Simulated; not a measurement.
The system is ZrO2.

```
Zr O
1.0
     5.14870    0.00000    0.00000
     0.00000    5.20230    0.00000
    -0.84776    0.00000    5.25516
Zr O
4 8
Cartesian
  0.8210 2.3946 3.7259
  3.0560 4.9958 4.1568
  3.4799 2.8077 1.5293
  1.2449 0.2065 1.0983
  -0.3601 0.8766 4.4474
  4.2372 3.4777 3.4353
  4.6611 4.3257 0.8077
  0.0637 1.7246 1.8199
  1.4816 3.8710 5.1459
  2.3954 1.2699 2.7369
  2.8193 1.3313 0.1093
  1.9055 3.9324 2.5183
```

Program: an electronic-structure code. Alike in all runs: no spin polarisation; cell as given; k mesh 5 × 5 × 5; smearing fermi-dirac 0.05 eV.

Q: Order these runs on this cell by their pressure, lowest first.
A. level PBE; potentials or basis built-in PAW; cutoff (eV) 250
B. level revPBE; potentials or basis built-in PAW; cutoff (eV) 420; points for each segment of the path 10
C. level PBE; potentials or basis built-in PAW polarizable; cutoff (eV) 420; points for each segment of the path 10

A: A (0.8 GPa), C (4.9 GPa), B (8.1 GPa).

Caveats: the pressure holds a Pulay correction of +75.4 GPa for the finite cutoff (some runs); the cutoff lies under the one recommended for these potentials (some runs); the PAW data sets come from PBE, with cores solved anew for the run's functional, which leaves a small shift of forces and pressure (some runs).

Wall time of the runs with 12 atoms in the input: PBE single point, 4.3 s; revPBE band structure, 31 s; PBE band structure, 32 s. They ran on 2 threads of Arm Neoverse V2. The times give a sense of scale, and aren't a controlled comparison. The hosts were shared, and the program was a development build.
